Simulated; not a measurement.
Crystal: NbW.

```xyz
2
Lattice="1.6174 -2.2736 0.0000 1.6174 2.2736 0.0000 0.0000 0.0000 4.5985" Properties=species:S:1:pos:R:3 pbc="T T T"
W     1.6174    0.0000    2.2992
Nb    0.0000    0.0000    0.0000
```

The cell comes from a database or a generator and needn't be the stable form of this composition.

Base run:

* Program: an electronic-structure code
* Functional: PBEsol
* Potentials or basis: all-electron PAW datasets made for the crystal
* Cutoff: 440 eV
* Density cutoff: 1760 eV
* k mesh: 10 × 10 × 6
* Occupations: fermi-dirac, width 0.05 eV
* Spin: no spin polarisation

Its results: pressure -6.7 GPa.

Q: The run is repeated on the same cell with these changes: functional from PBEsol to r2SCAN; potentials or basis from all-electron PAW datasets made for the crystal to all-electron LAPW, scalar-relativistic; cutoff from 440 eV to 273 eV; density cutoff from 1760 eV to 1091 eV. What comes out?

A: Pressure -2.1 GPa.

Not every run made on this cell is shown here.

Of two timed runs behind this (inputs of 2 atoms), the shorter needed 21 s of wall time and the longer 1.9 min, on one thread of AMD EPYC 9R45 (Zen 5) or Intel Xeon at 2.5 GHz (Skylake/Cascade Lake). The hosts were shared with other jobs. The program was a development build.
